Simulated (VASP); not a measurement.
Crystal: ScF3.

```xyz
4
Lattice="4.0125 0.0000 0.0000 0.0000 4.0125 0.0000 0.0000 0.0000 4.0125" Properties=species:S:1:pos:R:3 pbc="T T T"
Sc    0.0000    0.0000    0.0000
F     0.0000    0.0000    2.0062
F     0.0000    2.0062    0.0000
F     2.0062    0.0000    0.0000
```

| Item | Value |
| --- | --- |
| Program | VASP 6.6.1 |
| Task | relaxation of cell and atoms |
| Functional | BLYP |
| Dispersion | D4 |
| Potentials or basis | VASP PAW PBE potentials, release 64 (Sc_sv, F) |
| Cutoff | 600 eV |
| k mesh | 7 × 7 × 7 |
| Occupations | fermi-dirac, width 0.05 eV |
| Spin | no spin polarisation |

At the start: pressure 3.9 GPa; volume 16.15 Å³/atom.

How do energy, volume and symmetry change on relaxing?

Over 3 steps the energy falls by 7.7 meV/atom and the volume is 16.80 Å³/atom (+4.0 %); space group Pm-3m (No. 221, to 0.05 Å).

Step by step:
| step | energy change (eV) | largest force (eV/Å) | pressure (GPa) | volume (Å³) |
| --- | --- | --- | --- | --- |
| 1 | 0.0000 | 0.0000 | 3.89 | 64.60 |
| 2 | -0.0253 | 0.0000 | -1.48 | 68.33 |
| 3 | -0.0306 | 0.0000 | -0.04 | 67.20 |

Final structure:
```cif
data_structure
_symmetry_space_group_name_H-M 'P 1'
_symmetry_Int_Tables_number 1
_cell_length_a 4.0656
_cell_length_b 4.0656
_cell_length_c 4.0656
_cell_angle_alpha 90.000
_cell_angle_beta 90.000
_cell_angle_gamma 90.000
_cell_volume 67.20
loop_
_atom_site_label
_atom_site_type_symbol
_atom_site_fract_x
_atom_site_fract_y
_atom_site_fract_z
_atom_site_occupancy
Sc1 Sc 0.00000 0.00000 0.00000 1
F1 F 0.00000 0.00000 0.50000 1
F2 F 0.00000 0.50000 0.00000 1
F3 F 0.50000 0.00000 0.00000 1
```

Caveat: the PAW data sets were made with another functional, which shifts forces and pressure a little.

Run time: the BLYP+D4 cell relaxation behind this (4 atoms in its input) needed 67 s (wall time) on one MPI rank of AMD EPYC 9R45 (Zen 5). The command was `mpirun -np 1 vasp_std > vasp.out`. The host was shared with other jobs, which can slow a run.
